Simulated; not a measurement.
# Bi2Pd: further runs on the relaxed cell

One table from this session's results is given with a row withheld; the runs are named, their logs left out.

Method: DFT PBEsol, scalar-relativistic, plane waves, PAW.

1 further run of the same task is left out (set aside as unsound or not needed).

## The system as given

The structure is monoclinic, space group C2/m (No. 12). The conventional cell has a = 12.678 Å, b = 4.252 Å, c = 5.672 Å, α = 90.00°, β = 103.05°, γ = 90.00°. Bi (site symmetry m) is surrounded by 4 Pd at 2.84 to 3.05 Å. Bi (site symmetry m) has 3 Pd at 2.84 to 2.95 Å in its first shell of neighbours. Pd (site symmetry m) has 2 Pd at 2.83 Å and 7 Bi at 2.84 to 3.05 Å in its first shell of neighbours.

Coordinates:

```cif
data_structure
_symmetry_space_group_name_H-M 'P 1'
_symmetry_Int_Tables_number 1
_cell_length_a 6.6859
_cell_length_b 6.6859
_cell_length_c 5.6720
_cell_angle_alpha 102.360
_cell_angle_beta 102.360
_cell_angle_gamma 37.079
_cell_volume 148.92
loop_
_atom_site_label
_atom_site_type_symbol
_atom_site_fract_x
_atom_site_fract_y
_atom_site_fract_z
_atom_site_occupancy
Bi1 Bi 0.15760 0.15760 0.31671 1
Bi2 Bi 0.84240 0.84240 0.68329 1
Bi3 Bi 0.57261 0.57261 0.79263 1
Bi4 Bi 0.42739 0.42739 0.20737 1
Pd1 Pd 0.22369 0.22369 0.83255 1
Pd2 Pd 0.77631 0.77631 0.16745 1
```

This cell was relaxed beforehand with the same method: volume 24.82 Å³/atom, gap on the mesh none (metal).

Set-up of the first run:

input.yaml reads:

```yaml
crystal:
  lattice:
    - [6.3388368491, -2.1258522011, -0.030320703]
    - [6.3388368491, 2.1258522011, -0.030320703]
    - [-1.254132942, 0.0, 5.5316011996]
  atoms:
    - { symbol: Bi, position: [0.1576048119, 0.1576048119, 0.3167092598] }
    - { symbol: Bi, position: [0.8423951881, 0.8423951881, 0.6832907402] }
    - { symbol: Bi, position: [0.5726119365, 0.5726119365, 0.792629748] }
    - { symbol: Bi, position: [0.4273880635, 0.4273880635, 0.207370252] }
    - { symbol: Pd, position: [0.2236852995, 0.2236852995, 0.8325507676] }
    - { symbol: Pd, position: [0.7763147005, 0.7763147005, 0.1674492324] }
basis:
  ecutwfc: 420
kpoints:
  mp_grid: { grid: [10, 10, 6] }
  band_path:
    path:
      - [[0.0, 0.0, 0.0], [-0.27962774, 0.27962774, 0.0]]
      - [[-0.72037226, -0.27962774, 0.0], [-0.5, -0.5, 0.0], [0.0, 0.0, 0.0], [-0.5, -0.5, 0.5], [-0.73532353, -0.26467647, 0.5]]
      - [[-0.26467647, 0.26467647, 0.5], [0.0, 0.0, 0.5], [0.0, 0.0, 0.0]]
      - [[-0.5, 0.0, 0.5], [0.0, 0.0, 0.0], [-0.5, 0.0, 0.0]]
    npoints: 14
hamiltonian:
  xc: pbesol
scf:
  occupations: { method: gaussian, width: 0.1 }
  n_extra_bands: 15
output:
  forces: true
  stress: true
  eigenvalues: true
  populations: true
  dos: { projected: true, de: 0.02, nscf_kmesh: { grid: [15, 15, 9] } }
  bader: true
```

Launch:

```sh
> dft run input.yaml --threads 2 --pin off --max-ram 5120MiB --backend cpu --events-out ev --progress --plain --runs-dir out
```

Among the steps run: Static run: bands, density of states and charges; Volume × 0.97; Volume × 1.03; Point at V/V0 = 0.94; Volume × 1.06.

One table of the session follows, with a row left open; its other results are not shown here.

It belongs to the step «Equation of state». 

```
volume (Å³/atom)  energy above the lowest point (meV/atom)  pressure (GPa)
          23.331                                      21.9            5.08
          24.075                                       5.0            2.25
          24.820                                       0.0           -0.01
          25.565                                         ?               ?
          26.309                                      15.6           -3.03
```

Estimate the missing values for volume (Å³/atom) = 25.565.

Worked estimate for «energy above the lowest point (meV/atom)». A straight line through the neighbours (24.820, 0.0) and (26.309, 15.6) gives 0.0 + (15.6 − 0.0) × (25.565 − 24.820) / (26.309 − 24.820) = 7.8; a parabola fitted to 3 rows on both sides gives 3.5.

The run gave: energy above the lowest point (meV/atom): 4.3; pressure (GPa): -1.75. In «energy above the lowest point (meV/atom)» the line misses by +3.5 and the parabola by -0.8.

Wall-clock times with 6 atoms in the input, where recorded: PBEsol fixed-volume relaxation (4 runs), 79 s to 2.2 min each on 2 threads of Intel Xeon 6975P-C (Granite Rapids); PBEsol single point, 1.8 min on 2 threads of Intel Xeon 6975P-C (Granite Rapids); PBEsol cell relaxation, 5.4 min on 2 threads of Arm Neoverse V1. The times give a sense of scale, and aren't a controlled comparison. The hosts were shared, so the times are rough. The program was a development build.
